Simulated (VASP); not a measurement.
Input of a VASP 6.6.1 run:

Contents of INCAR:

```
SYSTEM = MgO2
PREC = Accurate
ENCUT = 600
EDIFF = 1E-6
ISMEAR = -1
SIGMA = 0.05
LREAL = .FALSE.
LASPH = .TRUE.
NELM = 100
ALGO = Normal
ISIF = 3
LWAVE = .FALSE.
LCHARG = .FALSE.
GGA = PE
IBRION = 2
NSW = 40
EDIFFG = -0.01
```

KPOINTS

```
regular mesh
0
G
  6 6 6
  0 0 0
```

The input POSCAR:

```
MgO2
1.0
    4.8286124700      0.0000000000      0.0000000000
    0.0000000000      4.8286124700      0.0000000000
    0.0000000000      0.0000000000      4.8286124700
Mg O
4 8
Direct
    0.0000000000      0.0000000000      0.0000000000
    0.5000000000      0.0000000000      0.5000000000
    0.5000000000      0.5000000000      0.0000000000
    0.0000000000      0.5000000000      0.5000000000
    0.5894244400      0.9105755600      0.0894244400
    0.9105755600      0.0894244400      0.5894244400
    0.0894244400      0.5894244400      0.9105755600
    0.4105755600      0.4105755600      0.4105755600
    0.5894244400      0.5894244400      0.5894244400
    0.9105755600      0.4105755600      0.0894244400
    0.0894244400      0.9105755600      0.4105755600
    0.4105755600      0.0894244400      0.9105755600
```

Potentials or basis: VASP PAW PBE potentials, release 64 (Mg, O).

Launch:

```sh
$ cat potpaw_PBE.64/Mg/POTCAR potpaw_PBE.64/O/POTCAR > POTCAR
$ mpirun -np 1 vasp_std > vasp.out
```

Problem. Predict the relaxed volume.

Solution. 9.72 Å³/atom.

Problem. Predict the space group after relaxing (to 0.05 Å).

Solution. Pa-3 (No. 205).

Problem. Predict the relaxed cell.

Solution. a = 4.886 Å, b = 4.886 Å, c = 4.886 Å, α = 90.00°, β = 90.00°, γ = 90.00°.

Final structure:
```
Mg O
1.0
     4.88600    0.00000    0.00000
     0.00000    4.88600    0.00000
     0.00000    0.00000    4.88600
Mg O
4 8
Direct
  0.00000 0.00000 0.00000
  0.50000 0.00000 0.50000
  0.50000 0.50000 0.00000
  0.00000 0.50000 0.50000
  0.58900 0.91100 0.08900
  0.91100 0.08900 0.58900
  0.08900 0.58900 0.91100
  0.41100 0.41100 0.41100
  0.58900 0.58900 0.58900
  0.91100 0.41100 0.08900
  0.08900 0.91100 0.41100
  0.41100 0.08900 0.91100
```

The PBE cell relaxation behind this (12 atoms in its input) took 3.9 min (wall time) on one MPI rank of Intel Xeon 6975P-C (Granite Rapids). The host was shared with other jobs, which can slow a run.
